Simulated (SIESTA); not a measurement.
MnPt3 in SIESTA: the effect of basis

The system is MnPt3.

```
Pt Mn
1.0
     3.90000    0.00000    0.00000
     0.00000    3.90000    0.00000
     0.00000    0.00000    3.90000
Pt Mn
3 1
Direct
  0.50000 0.50000 0.00000
  0.50000 0.00000 0.50000
  0.00000 0.50000 0.50000
  0.00000 0.00000 0.00000
```

Alike in all runs:

- Program: SIESTA 5.4.2
- Task: band structure
- Functional: PBEsol
- Potentials or basis: PseudoDojo 0.4 standard (PBEsol files)
- Grid cutoff: 800 Ry
- Energy shift: 0.003 Ry
- k mesh: 7 × 7 × 7
- Occupations: fermi-dirac, width 0.05 eV
- Spin: collinear spin, ferromagnetic start
- Starting moments: [0.0, 0.0, 0.0, 4.0] μB

```csv
basis,pressure (GPa),moment (μB)
SZ,?,?
SZP,1.1,4.20
DZ,-8.4,4.23
DZP,-3.6,4.21
TZP,-3.0,4.22
TZDP,-2.4,4.22
```

Problem. What does the run with basis SZ give?

Solution. Pressure 19.3 GPa; moment 4.51 μB.

Caveats: short orbitals over semicore shells can move pressures by several GPa; the basis of atomic orbitals isn't converged, which shifts pressures, moduli and gaps; the basis has no polarisation orbitals (some runs).

Cost: 6 timed runs behind this (PBEsol band structure; inputs of 4 atoms) took 46 s to 6.8 min of wall time each (median 2.7 min), on one thread of Arm Neoverse V2. Launch command of the longest: `siesta < MnPt3.fdf > MnPt3.out 2>&1`. The hosts were shared with other jobs.
